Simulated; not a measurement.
## Sn: stiffness from a series of strains

```yaml
crystal:
  lattice:
    - [-2.91585, 2.91585, 1.59065]
    - [2.91585, -2.91585, 1.59065]
    - [2.91585, 2.91585, -1.59065]
  atoms:
    - { symbol: Sn, position: [0.00000, 0.00000, 0.00000] }
    - { symbol: Sn, position: [0.75000, 0.25000, 0.50000] }
```

Atoms are numbered in the order listed.

The cell is COD entry 1534488, as deposited and not checked against the literature; nothing was relaxed.

No spin–orbit coupling, which matters for the heavy atoms here.

Computed with DFT, PBE, all-electron LAPW, scalar-relativistic.

Settings: a Γ-centred 15×15×15 k mesh, Fermi–Dirac smearing of 0.05 eV, basis error target 0.5 meV/atom, no spin polarisation.

The strain is applied along the Cartesian axes of the cell as listed (the other components stay zero). Fractional coordinates are held (clamped ions).

σ is the change of stress from the unstrained cell, whose pressure is 2.65 GPa (positive in compression); in σ tension is positive, so slopes are stress–strain coefficients at that pressure. In a metal the k mesh adds noise.

Only quantities that a quadratic follows smoothly over the whole series are listed; rougher ones are left out.

```csv
εzz,σzz (GPa),σxx (GPa)
-0.0300,-3.46,-1.21
-0.0200,-2.07,-0.86
-0.0100,-0.94,-0.44
0.0000,0.00,0.00
0.0100,0.85,0.42
0.0300,2.32,1.17
```

(1) Fit the series and read off the stiffness at zero strain.

(2) One run, at εzz = 0.0200, is withheld. Predict its row.

Answers

(1) Least-squares fits y = p0 + p1 x + p2 x² to the rows give σzz (GPa): p1 = 95, p2 = -650; σxx (GPa): p1 = 40.3, p2 = -17. So C33 = 95 GPa and C13 = 40 GPa, for these axes.

(2) The fits give 1.67, 0.79; the run gave 1.64, 0.80.

Run times: 7 timed runs behind this (inputs of 2 atoms) took 79 to 90 s of wall time each (median 84 s), on one thread of Arm Neoverse V1 (where recorded). Launch command of the longest: `dft run input.yaml --threads 1 --pin off --max-ram 3072MiB --backend cpu --events-out ev --progress --plain --runs-dir out`. Some hosts were shared, and the program was a development build.
